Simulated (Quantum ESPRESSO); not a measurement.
# TiW (Cmmm) in Quantum ESPRESSO: notebook

Runs on TiW. Level: PBEsol. Tasks: phonons.

Everything below comes from runs of Quantum ESPRESSO 7.5. Logs are shortened: lines on timing, memory, paths and dates and some standing lists are left out, and cuts for length are marked.

### 1 Starting point

It takes space group Cmmm (No. 65, orthorhombic). Conventional cell: a = 3.187 Å, b = 4.509 Å, c = 4.468 Å, α = 90.00°, β = 90.00°, γ = 90.00°. W (site symmetry mmm) is surrounded by 4 Ti at 2.74 Å and 4 W at 2.76 Å. Around Ti (site symmetry mmm) lie 4 W at 2.74 Å and 4 Ti at 2.76 Å.

The cell comes from a database or a generator and needn't be the stable form of this composition.

### 2 Phonons, PBEsol

The input, pw.in:

```
&CONTROL
  calculation = 'scf'
  prefix = 'pwscf'
  outdir = './tmp'
  pseudo_dir = './pseudo'
  tprnfor = .true.
  tstress = .true.
  disk_io = 'low'
/
&SYSTEM
  ibrav = 0
  celldm(1) = 8
  nat = 2
  ntyp = 2
  ecutwfc = 56
  ecutrho = 448
  nbnd = 20
  occupations = 'smearing'
  smearing = 'mv'
  degauss = 0.01469973
/
&ELECTRONS
  conv_thr = 4d-10
  electron_maxstep = 120
  mixing_beta = 0.5
/
ATOMIC_SPECIES
W    183.8400 w_pbesol_v1.2.uspp.F.UPF
Ti    47.8670 ti_pbesol_v1.4.uspp.F.UPF
CELL_PARAMETERS alat
  0.3764630229636  -0.5325801764150   0.0000000000000
  0.3764630229636   0.5325801764150   0.0000000000000
  0.0000000000000   0.0000000000000   1.0554396311246
ATOMIC_POSITIONS crystal
W      0.5000000000    0.5000000000    0.5000000000
Ti     0.0000000000    0.0000000000    0.0000000000
K_POINTS automatic
7 7 4 0 0 0
```

The input, relax.in:

```
&CONTROL
  calculation = 'vc-relax'
  prefix = 'pwscf'
  outdir = './tmp'
  pseudo_dir = './pseudo'
  tprnfor = .true.
  tstress = .true.
  disk_io = 'low'
  nstep = 40
  forc_conv_thr = 0.0001
  etot_conv_thr = 1d-06
/
&SYSTEM
  ibrav = 0
  celldm(1) = 8
  nat = 2
  ntyp = 2
  ecutwfc = 56
  ecutrho = 448
  nbnd = 20
  occupations = 'smearing'
  smearing = 'mv'
  degauss = 0.01469973
/
&ELECTRONS
  conv_thr = 4d-10
  electron_maxstep = 120
  mixing_beta = 0.5
/
&IONS
  ion_dynamics = 'bfgs'
/
&CELL
  cell_dynamics = 'bfgs'
  press = 0
  press_conv_thr = 0.2
/
ATOMIC_SPECIES
W    183.8400 w_pbesol_v1.2.uspp.F.UPF
Ti    47.8670 ti_pbesol_v1.4.uspp.F.UPF
CELL_PARAMETERS alat
  0.3764630229636  -0.5325801764150   0.0000000000000
  0.3764630229636   0.5325801764150   0.0000000000000
  0.0000000000000   0.0000000000000   1.0554396311246
ATOMIC_POSITIONS crystal
W      0.5000000000    0.5000000000    0.5000000000
Ti     0.0000000000    0.0000000000    0.0000000000
K_POINTS automatic
7 7 4 0 0 0
```

The input, scf2.in:

```
&CONTROL
  calculation = 'scf'
  prefix = 'pwscf'
  outdir = './tmp'
  pseudo_dir = './pseudo'
  tprnfor = .true.
  tstress = .true.
  disk_io = 'low'
/
&SYSTEM
  ibrav = 0
  celldm(1) = 8
  nat = 2
  ntyp = 2
  ecutwfc = 56
  ecutrho = 448
  nbnd = 20
  occupations = 'smearing'
  smearing = 'mv'
  degauss = 0.01469973
/
&ELECTRONS
  conv_thr = 1d-13
  electron_maxstep = 120
  mixing_beta = 0.5
  startingpot = 'file'
  startingwfc = 'file'
/
ATOMIC_SPECIES
W    183.8400 w_pbesol_v1.2.uspp.F.UPF
Ti    47.8670 ti_pbesol_v1.4.uspp.F.UPF
CELL_PARAMETERS alat
  0.3683128067673  -0.5352004756199   0.0000000000000
  0.3683128067673   0.5352004756199   0.0000000000000
  0.0000000000000   0.0000000000000   1.0427881969508
ATOMIC_POSITIONS crystal
W      0.5000000000    0.5000000000    0.5000000000
Ti     0.0000000000    0.0000000000    0.0000000000
K_POINTS automatic
7 7 4 0 0 0
```

The input, ph.in:

```
phonons of TiW
&INPUTPH
  prefix = 'pwscf'
  outdir = './tmp'
  tr2_ph = 1d-18
  fildyn = 'dyn'
  niter_ph = 90
  alpha_mix(1) = 0.4
/
0.0000000000 0.0000000000 0.0000000000
```

The input, dynmat.in:

```
&INPUT
  fildyn = 'dyn'
  asr = 'crystal'
  filout = 'dynmat.disp'
  fileig = 'dynmat.eig'
/
```

Potentials or basis: GBRV 1.5 PBEsol.

The run is started by

```bash
$ OMP_NUM_THREADS=1 pw.x -in pw.in > pw.out
$ OMP_NUM_THREADS=1 pw.x -in relax.in > relax.out
$ OMP_NUM_THREADS=1 pw.x -in scf2.in > scf2.out
$ OMP_NUM_THREADS=1 ph.x -in ph.in > ph.out
$ OMP_NUM_THREADS=1 dynmat.x -in dynmat.in > dynmat.out
```

pw.out:

```text
This program is part of the open-source Quantum ESPRESSO suite
     for quantum simulation of materials; please cite
[... 9 lines left out ...]
     --------------------
     sticks:   dense  smooth     PW     G-vecs:    dense   smooth      PW
     Sum         917     467    143                34745    12243    2161

     Using Slab Decomposition

     bravais-lattice index     =            0
     lattice parameter (alat)  =       8.0000  a.u.
     unit-cell volume          =     216.6909 (a.u.)^3
     number of atoms/cell      =            2
     number of atomic types    =            2
     number of electrons       =        26.00
     number of Kohn-Sham states=           20
     kinetic-energy cutoff     =      56.0000  Ry
     charge density cutoff     =     448.0000  Ry
     scf convergence threshold =      4.0E-10
     mixing beta               =       0.5000
     number of iterations used =            8  plain     mixing
     Exchange-correlation= SLA  PW   PSX  PSC
                           (   1   4  10   8   0   0   0)

     celldm(1)=   8.000000  celldm(2)=   0.000000  celldm(3)=   0.000000
     celldm(4)=   0.000000  celldm(5)=   0.000000  celldm(6)=   0.000000

     crystal axes: (cart. coord. in units of alat)
               a(1) = (   0.376463  -0.532580   0.000000 )
               a(2) = (   0.376463   0.532580   0.000000 )
               a(3) = (   0.000000   0.000000   1.055440 )

     reciprocal axes: (cart. coord. in units 2 pi/alat)
               b(1) = (  1.328152 -0.938826  0.000000 )
               b(2) = (  1.328152  0.938826 -0.000000 )
               b(3) = ( -0.000000  0.000000  0.947472 )

     PseudoPot. # 1 for W  read from file:
     w_pbesol_v1.2.uspp.F.UPF
     Pseudo is Ultrasoft + core correction, Zval = 14.0
     Generated by new atomic code, or converted to UPF format
     Using radial grid of  923 points,  8 beta functions with:
                l(1) =   0
                l(2) =   0
                l(3) =   0
                l(4) =   1
                l(5) =   1
                l(6) =   2
                l(7) =   2
                l(8) =   3
     Q(r) pseudized with  6 coefficients,  rinner =    1.350   1.350   1.350
                                                       1.350   1.350   1.350
                                                       1.350

     PseudoPot. # 2 for Ti read from file:
     ti_pbesol_v1.4.uspp.F.UPF
     Pseudo is Ultrasoft + core correction, Zval = 12.0
     Generated by new atomic code, or converted to UPF format
     Using radial grid of  851 points,  6 beta functions with:
                l(1) =   0
                l(2) =   0
                l(3) =   1
                l(4) =   1
                l(5) =   2
                l(6) =   2
     Q(r) pseudized with  6 coefficients,  rinner =    1.000   1.000   1.000
                                                       1.000   1.000

     atomic species   valence    mass     pseudopotential
     W                14.00   183.84000     W ( 1.00)
     Ti               12.00    47.86700     Ti( 1.00)

      8 Sym. Ops., with inversion, found

   Cartesian axes

     site n.     atom                  positions (alat units)
         1        W      tau(   1) = (   0.3764630   0.0000000   0.5277198  )
         2        Ti     tau(   2) = (   0.0000000   0.0000000   0.0000000  )

     number of k points=    48  Marzari-Vanderbilt smearing, width (Ry)=  0.0147
                       cart. coord. in units 2pi/alat
        k(    1) = (   0.0000000   0.0000000   0.0000000), wk =   0.0102041
        k(    2) = (   0.0000000   0.0000000   0.2368681), wk =   0.0204082
        k(    3) = (   0.0000000   0.0000000  -0.4737362), wk =   0.0102041
        k(    4) = (   0.1897360   0.1341180   0.0000000), wk =   0.0408163
        k(    5) = (   0.1897360   0.1341180   0.2368681), wk =   0.0816327
        k(    6) = (   0.1897360   0.1341180  -0.4737362), wk =   0.0408163
[... 40 lines left out ...]
        k(   47) = (  -0.0000000  -0.8047078   0.2368681), wk =   0.0408163
        k(   48) = (  -0.0000000  -0.8047078  -0.4737362), wk =   0.0204082

     Dense  grid:    34745 G-vectors     FFT dimensions: (  36,  36,  60)

     Smooth grid:    12243 G-vectors     FFT dimensions: (  25,  25,  45)

     Check: negative core charge=   -0.000002

     Initial potential from superposition of free atoms

     starting charge      24.8996, renormalised to      26.0000

     negative rho (up, down):  6.645E-02 0.000E+00
     Starting wfcs are   23 randomized atomic wfcs

     Self-consistent Calculation

     iteration #  1     ecut=    56.00 Ry     beta= 0.50
     Davidson diagonalization with overlap
     ethr =  1.00E-02,  avg # of iterations =  2.5

     negative rho (up, down):  6.355E-02 0.000E+00

     total energy              =    -275.57083359 Ry
     estimated scf accuracy    <       4.55433859 Ry

     iteration #  2     ecut=    56.00 Ry     beta= 0.50
     Davidson diagonalization with overlap
     ethr =  1.00E-02,  avg # of iterations =  3.7

     negative rho (up, down):  6.679E-02 0.000E+00

     total energy              =    -277.58874882 Ry
     estimated scf accuracy    <      13.30103587 Ry
[... 118 lines left out ...]
     iteration # 16     ecut=    56.00 Ry     beta= 0.50
     Davidson diagonalization with overlap
     ethr =  2.07E-11,  avg # of iterations =  2.4

     negative rho (up, down):  6.723E-02 0.000E+00

     total energy              =    -278.19600193 Ry
     estimated scf accuracy    <          2.7E-09 Ry

     iteration # 17     ecut=    56.00 Ry     beta= 0.50
     Davidson diagonalization with overlap
     ethr =  1.05E-11,  avg # of iterations =  2.1

     negative rho (up, down):  6.723E-02 0.000E+00

     End of self-consistent calculation

          k = 0.0000 0.0000 0.0000 (  1525 PWs)   bands (ev):

   -55.5173 -38.2169 -19.7960 -19.3857 -19.1914 -14.4861 -14.3217 -14.2229
    10.1653  13.7752  15.7974  18.1658  18.3080  18.5094  19.3468  20.7555
    20.8105  20.8491  21.4333  23.4463

          k = 0.0000 0.0000 0.2369 (  1528 PWs)   bands (ev):

   -55.5172 -38.2178 -19.7748 -19.3838 -19.1914 -14.5248 -14.3264 -14.2228
    10.6938  13.8547  15.9416  17.8979  18.2640  18.4553  18.7321  20.4169
    20.7076  20.8223  21.2686  22.3277

          k = 0.0000 0.0000-0.4737 (  1552 PWs)   bands (ev):

   -55.5172 -38.2187 -19.7532 -19.3818 -19.1913 -14.5637 -14.3312 -14.2228
    11.4387  13.7429  16.1185  16.9639  17.9893  18.2774  20.1785  20.2181
    20.3738  20.4258  20.8791  21.0662
[... 259 lines left out ...]
          k =-0.0000-0.8047 0.2369 (  1537 PWs)   bands (ev):

   -55.4155 -38.0735 -20.1708 -19.7879 -19.5909 -14.9019 -14.6026 -14.4058
    13.6089  14.5437  15.1624  16.8695  17.5995  20.0745  20.9524  21.0356
    22.0314  22.5352  23.3315  24.9570

          k =-0.0000-0.8047-0.4737 (  1538 PWs)   bands (ev):

   -55.4155 -38.0739 -20.1693 -19.7853 -19.5810 -14.9054 -14.6089 -14.4258
    13.9977  15.0208  16.1964  16.4521  18.1137  19.0824  19.0944  19.7370
    22.0197  23.2849  23.5740  24.3995

     the Fermi energy is    17.8175 ev

!    total energy              =    -278.19600193 Ry
     estimated scf accuracy    <          1.4E-10 Ry
     smearing contrib. (-TS)   =      -0.00050210 Ry
     internal energy E=F+TS    =    -278.19549983 Ry

     The total energy is F=E-TS. E is the sum of the following terms:
     one-electron contribution =     -53.12375764 Ry
     hartree contribution      =      39.13511461 Ry
     xc contribution           =     -58.91632183 Ry
     ewald contribution        =    -205.29053497 Ry

     convergence has been achieved in  17 iterations

     negative rho (up, down):  6.723E-02 0.000E+00

     Forces acting on atoms (cartesian axes, Ry/au):

     atom    1 type  1   force =     0.00000000    0.00000000    0.00000000
     atom    2 type  2   force =     0.00000000    0.00000000    0.00000000

     Total force =     0.000000     Total SCF correction =     0.000000

     Computing stress (Cartesian axis) and pressure

     negative rho (up, down):  6.723E-02 0.000E+00
          total   stress  (Ry/bohr**3)                   (kbar)     P=      -54.39
  -0.00051521  -0.00000000   0.00000000          -75.79       -0.00        0.00
  -0.00000000  -0.00021415   0.00000000           -0.00      -31.50        0.00
   0.00000000   0.00000000  -0.00037983            0.00        0.00      -55.87

=------------------------------------------------------------------------------=
   JOB DONE.
=------------------------------------------------------------------------------=
```

relax.out:

```text
This program is part of the open-source Quantum ESPRESSO suite
     for quantum simulation of materials; please cite
[... 9 lines left out ...]
     --------------------
     sticks:   dense  smooth     PW     G-vecs:    dense   smooth      PW
     Sum         917     467    143                34745    12243    2161
[... 640 lines left out ...]
  -0.00000057   0.00000000   0.00000000           -0.08        0.00        0.00
   0.00000000  -0.00000025   0.00000000            0.00       -0.04        0.00
   0.00000000   0.00000000  -0.00000070            0.00        0.00       -0.10

=------------------------------------------------------------------------------=
   JOB DONE.
=------------------------------------------------------------------------------=
```

scf2.out:

```text
This program is part of the open-source Quantum ESPRESSO suite
     for quantum simulation of materials; please cite
[... 9 lines left out ...]
     --------------------
     sticks:   dense  smooth     PW     G-vecs:    dense   smooth      PW
     Sum         895     455    137                33695    11909    2139
[... 495 lines left out ...]
  -0.00000061  -0.00000000   0.00000000           -0.09       -0.00        0.00
  -0.00000000  -0.00000028   0.00000000           -0.00       -0.04        0.00
   0.00000000   0.00000000  -0.00000075            0.00        0.00       -0.11

=------------------------------------------------------------------------------=
   JOB DONE.
=------------------------------------------------------------------------------=
```

It took 12 min on 1 thread of Arm Neoverse V1, shared host; peak memory 0.3 GiB.

What came out:

```
Free energy                            : -3785.0715 eV
Relaxed volume                         : 15.60 Å³/atom
Relaxed cell                           : a = 2.750 Å, b = 2.750 Å, c = 4.415 Å, α = 90.00°, β = 90.00°, γ = 110.93°
Space group after relaxing (to 0.05 Å) : Cmmm (No. 65)
Pressure after relaxing                : 0.0 GPa
Band gap on the k mesh                 : none (metal or under the smearing width)
Highest phonon frequency at Γ          : 256 cm⁻¹
```

Step by step:
```
step  energy change (eV)  largest force (eV/Å)  pressure (GPa)  volume (Å³)
   1              0.0000                0.0000           -5.44        32.11
   2             -0.0184                0.0000            0.04        31.23
   3             -0.0207                0.0000            0.38        31.16
   4             -0.0220                0.0000            0.18        31.17
   5             -0.0222                0.0000            0.01        31.19
   6             -0.0222                0.0000            0.00        31.19
   7             -0.0222                0.0000            0.00        31.19
   8             -0.0222                0.0000            0.00        31.19
```

Final structure:
```
CELL_PARAMETERS angstrom
1.55922 -2.26573 0.00000
1.55922 2.26573 0.00000
0.00000 0.00000 4.41456
ATOMIC_POSITIONS crystal
W 0.50000 0.50000 0.50000
Ti 0.00000 0.00000 0.00000
```

Levels at points of the mesh, in eV from the Fermi level:
```
            k point  band 9  band 10  band 11  band 12  band 13  band 14  band 15  band 16  band 17  band 18
 (0.00, 0.00, 0.00)   -7.74    -4.14    -1.88     0.31     0.34     0.87     1.70     2.83     3.03     3.21
(0.00, 0.00, -0.50)   -6.43    -4.07    -1.53    -0.84     0.31     0.49     2.12     2.51     2.51     2.64
```

Phonon frequencies in cm⁻¹ (negative: imaginary):
| q point | frequencies |
| --- | --- |
| (0.000, 0.000, 0.000) | -8 -8 -8 147 220 256 |

Optical modes at Γ, degenerate ones joined:
| cm⁻¹ | components | symmetry | active in |
| --- | --- | --- | --- |
| 148 | 1 | B3u | IR |
| 220 | 1 | B2u | IR |
| 256 | 1 | B1u | IR |

Caveat: the k mesh is coarse; the mesh is thin for the phonons of a metal. The run has no spin-orbit coupling, so splittings on W are missing.

[end of part 1 of 3]
